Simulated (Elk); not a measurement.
**Compton profiles of CdAu (Pm-3m)**

```
Cd Au
1.0
     3.32000    0.00000    0.00000
     0.00000    3.32000    0.00000
     0.00000    0.00000    3.32000
Cd Au
1 1
Direct
  0.50000 0.50000 0.50000
  0.00000 0.00000 0.00000
```

Level of theory, where no other is named: LDA, all-electron APW+lo in Elk 11.2.3 with local patches, scalar-relativistic. k mesh 8×8×8, Fermi-Dirac smearing of 0.027 eV, RKmax 7.5. Cell and positions are as listed in the database, not relaxed.

The momentum density of the 49 electrons in bands (cores left out) is summed up to 8 bohr⁻¹ and integrated over planes: J(p) = ∬ ρ(p) d²p⊥, in electrons a cell per bohr⁻¹, impulse approximation, no correlation correction.

What are the directional profiles (Cartesian directions)?

```
p (bohr⁻¹)  J[100]  J[110]  J[111]
      0.00  11.490  11.319  11.349
      0.25  11.168  11.137  11.103
      0.50  10.079  10.111  10.058
      0.75   8.515   8.578   8.557
      1.00   7.736   7.702   7.756
      1.25   6.671   6.704   6.769
      1.50   5.567   5.536   5.603
      1.75   4.400   4.528   4.439
      2.00   3.562   3.543   3.458
      2.25   2.795   2.747   2.778
      2.50   2.177   2.168   2.196
      2.75   1.653   1.679   1.719
      3.00   1.334   1.335   1.324
      3.25   1.100   1.100   1.080
      3.50   0.928   0.923   0.918
      3.75   0.797   0.800   0.803
      4.00   0.710   0.711   0.714
```

How many electrons have |p| along the first direction under 4 bohr⁻¹?

Twice the area under J[100] is 37.29 (the cutoff trims the planes, and the coarse grid in p adds an error of a per cent or so) of 49; the rest lies at higher momentum, in the tails that orthogonality to the cores and any tightly bound shells give, or beyond the cutoff.

Caveats: no spin-orbit coupling on heavy atoms; this read-out of Elk was held against a second program or published values on a few crystals only; momentum cutoff trims the tails of tight shells; anisotropy of a metal carries mesh noise.

A run of the Elk calculation behind this (2 atoms in its input, one SCF iteration) took 65 s of wall time on one thread of Arm Neoverse V2. Launch command: `OMP_NUM_THREADS=1 elk`. The host was shared, so the time is rough.
